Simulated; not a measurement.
ZnIr: what symmetry allows forces and stress to be

```xyz
2
Lattice="2.7028 0.1666 0.0000 -1.2071 2.2972 0.0000 0.0000 0.0000 4.2741" Properties=species:S:1:pos:R:3 pbc="T T T"
Zn    1.3036    0.9765    2.1370
Ir    0.0959   -0.0996    0.0000
```

Computed with an electronic-structure code, DFT PBEsol, scalar-relativistic, plane waves, PAW.

Plane waves to 420 eV, a k mesh through Γ of 14×16×8 on the computed 2-atom cell and Gaussian smearing (0.10 eV); no spin polarisation.

This distorted cell has space group Pm, with 2 operations.

**Question.** Without a calculation: in which directions can each atom feel a force?

**Answer.** A force must be left unchanged by every operation that keeps its atom in place, so it lies in the space that those operations leave fixed. Atoms that the group maps onto each other feel forces of one size.
```csv
atom,site symmetry,operations at the site,equivalent to atom,allowed force (Cartesian)
Zn1,m,2,1,"in the plane normal to (0.00, 0.00, 1.00)"
Ir2,m,2,2,"in the plane normal to (0.00, 0.00, 1.00)"
```

That leaves 4 independent force components of 6, tied by 2 conditions that the forces sum to zero, so 2 remain. A relaxation in this cell that keeps the symmetry moves the atoms in these directions alone.

**Question.** And the stress tensor?

**Answer.** It must be invariant under the point group, which leaves 4 independent components: yz, xz vanish.

**Question.** Do the computed values obey this?

**Answer.** Yes. Forces (eV/Å):
```
Zn1  0.028 -0.401  0.000
Ir2 -0.028  0.401  0.000
```

Stress (GPa, compression positive, xx yy zz yz xz xy): 5.95 5.96 -4.57 0.00 0.00 -14.75. The program imposes the same operations on density, forces and stress, so this confirms the analysis and is no independent test of the calculation.

Spin–orbit coupling is left out, which can shift energies with elements as heavy as these.

The PBEsol single point behind this (2 atoms in its input) needed 19 s of wall time on one thread (processor not recorded). Launch command: `dft run input.yaml --threads 1 --pin off --max-ram 1331MiB --backend cpu --events-out ev --progress --plain --runs-dir out`. The program was a development build.
